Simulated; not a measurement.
Input and command of a calculation (plane waves; scalar-relativistic PAW potentials unless the input names others):

```yaml
crystal:
  lattice:
    - [6.7095073291, 0.0, 0.0]
    - [0.0, 6.969217242, 0.0]
    - [0.0, 0.0, 4.3871435777]
  atoms:
    - { symbol: Ca, position: [0.0, 0.0, 0.0] }
    - { symbol: Ca, position: [0.5, 0.5, 0.5] }
    - { symbol: Br, position: [0.2756001923, 0.3289357144, 0.0341908117] }
    - { symbol: Br, position: [0.7243998077, 0.6710642856, -0.0341908117] }
    - { symbol: Br, position: [0.7756001923, 0.1710642856, 0.5] }
    - { symbol: Br, position: [0.2243998077, 0.8289357144, 0.5] }
basis:
  ecutwfc: "40 Ry/bohr"
kpoints:
  mp_grid: { grid: [4, 4, 6] }
hamiltonian:
  xc: pbe
scf:
  occupations: { method: gaussian, width: 0.05 }
  max_iter: 50
output:
  forces: true
  eigenvalues: true
  stress: true
```

```bash
dft run input.yaml --threads 2 --pin off --max-ram 5120MiB --backend cpu --events-out ev --progress --plain --runs-dir out
```

**Question.** What will the program do with this input?

**Answer.** The program refuses it, because of a cutoff in the wrong unit (basis.ecutwfc: 420 → "40 Ry/bohr"). With the sound run's settings it is accepted.

Abridged log:
```
Error: YAML parse error: error: line 14 column 12: unknown unit factor `Ry/bohr`
  --> <input>:14:12
   |
12 |     - { symbol: Br, position: [0.2243998077, 0.8289357144, 0.5] }
13 | basis:
14 |   ecutwfc: "40 Ry/bohr"
   |            ^ unknown unit factor `Ry/bohr`
15 | kpoints:
16 |   mp_grid: { grid: [4, 4, 6] }
   |
```